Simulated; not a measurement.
VSb2: frozen-core PAW against all-electron methods

```yaml
crystal:
  lattice:
    - [-3.27690, 3.27690, 2.81830]
    - [3.27690, -3.27690, 2.81830]
    - [3.27690, 3.27690, -2.81830]
  atoms:
    - { symbol: V, position: [0.25000, 0.25000, 0.00000] }
    - { symbol: V, position: [0.75000, 0.75000, 0.00000] }
    - { symbol: Sb, position: [0.65568, 0.15568, 0.81136] }
    - { symbol: Sb, position: [0.15568, 0.34432, 0.50000] }
    - { symbol: Sb, position: [0.34432, 0.84432, 0.18864] }
    - { symbol: Sb, position: [0.84432, 0.65568, 0.50000] }
```

Atoms are numbered in the order listed.

Structure: COD 8100157, as refined from experiment and not relaxed.

Other magnetic orders may lie lower; this is the state that the run reached.

Spin–orbit coupling is left out, though it moves levels of the heavy atoms by tenths of an eV or more.

Methods: DFT, PBE, PAW with the program's default frozen-core files, scalar-relativistic; DFT, PBE, all-electron LAPW, scalar-relativistic.

For PAW: a Γ-centred 7×7×7 k mesh, Fermi–Dirac smearing of 0.05 eV, cutoff 420 eV, spin-polarised from start moments V1 1.5, V2 1.5 μB. LAPW targets a basis error of 0.5 meV/atom. The runs share mesh, smearing and spin set-up. Plane-wave (PAW) pressures include the program's estimate of the Pulay term.

Stress and pressure are positive in compression.

Levels count from the Fermi level.

PAW results:

```tsv
quantity	PAW
pressure (GPa)	1.06
stress xx (GPa)	1.68
stress zz (GPa)	-0.19
force on Sb3, y (eV/Å)	0.109
moment of the cell (μB)	0.351
highest filled spin-up level at P (eV)	-0.658
lowest empty spin-up level at P (eV)	1.019
highest filled spin-up level at M (eV)	-0.083
lowest empty spin-up level at M (eV)	0.083
highest filled spin-up level at X (eV)	-0.122
lowest empty spin-up level at X (eV)	0.105
```

(1) What does LAPW (all electrons) give for the same quantities?

Results:

(1) 
| quantity | LAPW |
| --- | --- |
| pressure (GPa) | 1.06 |
| stress xx (GPa) | 1.68 |
| stress zz (GPa) | -0.18 |
| force on Sb3, y (eV/Å) | 0.109 |
| moment of the cell (μB) | 0.373 |
| highest filled spin-up level at P (eV) | -0.664 |
| lowest empty spin-up level at P (eV) | 1.017 |
| highest filled spin-up level at M (eV) | -0.086 |
| lowest empty spin-up level at M (eV) | 0.080 |
| highest filled spin-up level at X (eV) | -0.132 |
| lowest empty spin-up level at X (eV) | 0.102 |

Time and hardware: of two timed runs behind this (inputs of 6 atoms), the shorter took 67 s of wall time and the longer 4.7 min, on 2 threads (processor not recorded). The program was a development build.
